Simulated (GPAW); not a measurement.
# SrFeO3: single point with PBEsol+U

Crystal: SrFeO3.

```
Sr Fe O
1.0
     3.82881    0.00000    0.00000
     0.00000    3.82881    0.00000
     0.00000    0.00000    3.82881
Sr Fe O
1 1 3
Direct
  0.00000 0.00000 0.00000
  0.50000 0.50000 0.50000
  0.50000 0.50000 0.00000
  0.50000 0.00000 0.50000
  0.00000 0.50000 0.50000
```

The cell is a database's computed one.

```json
{"Program": "GPAW 26.7.0", "Task": "single point", "Functional": "PBEsol", "Potentials or basis": "PAW data sets generated in the run's folder for this functional", "Cutoff": "800 eV", "Basis": "pw", "k mesh": "5 × 5 × 5", "Occupations": "fermi-dirac, width 0.05 eV", "Spin": "collinear spin, ferromagnetic start", "Starting moments": "[0.0, 3.0, 0.0, 0.0, 0.0] μB", "Hubbard terms": "Fe d U = 3 eV", "Maxiter": "150"}
```

The pressure is 2.5 GPa and the band gap on the k mesh is none (metal or under the smearing width). The net moment is 4.00 μB per cell and the site moments are Sr +0.01; Fe +3.60; O +0.07 μB.

Levels at points of the mesh, in eV from the Fermi level:
Spin up:
| k point | band 18 | band 19 | band 20 | band 21 | band 22 | band 23 |
| --- | --- | --- | --- | --- | --- | --- |
| (0.00, 0.00, 0.00) | -1.60 | -0.83 | -0.83 | -0.83 | 5.33 | 5.33 |
Spin down:
| k point | band 13 | band 14 | band 15 | band 16 | band 17 | band 18 | band 19 | band 20 |
| --- | --- | --- | --- | --- | --- | --- | --- | --- |
| (0.00, 0.00, 0.00) | -1.34 | -0.67 | -0.67 | -0.67 | 0.46 | 0.46 | 0.46 | 1.41 |

Wall time 39 s on 1 thread of Arm Neoverse V2 (shared host), peak memory 0.2 GiB.

Caveat: a cell with one magnetic atom can't hold antiferromagnetic order, which such compounds often take. The state reached can hang on the start; a lower one may exist.
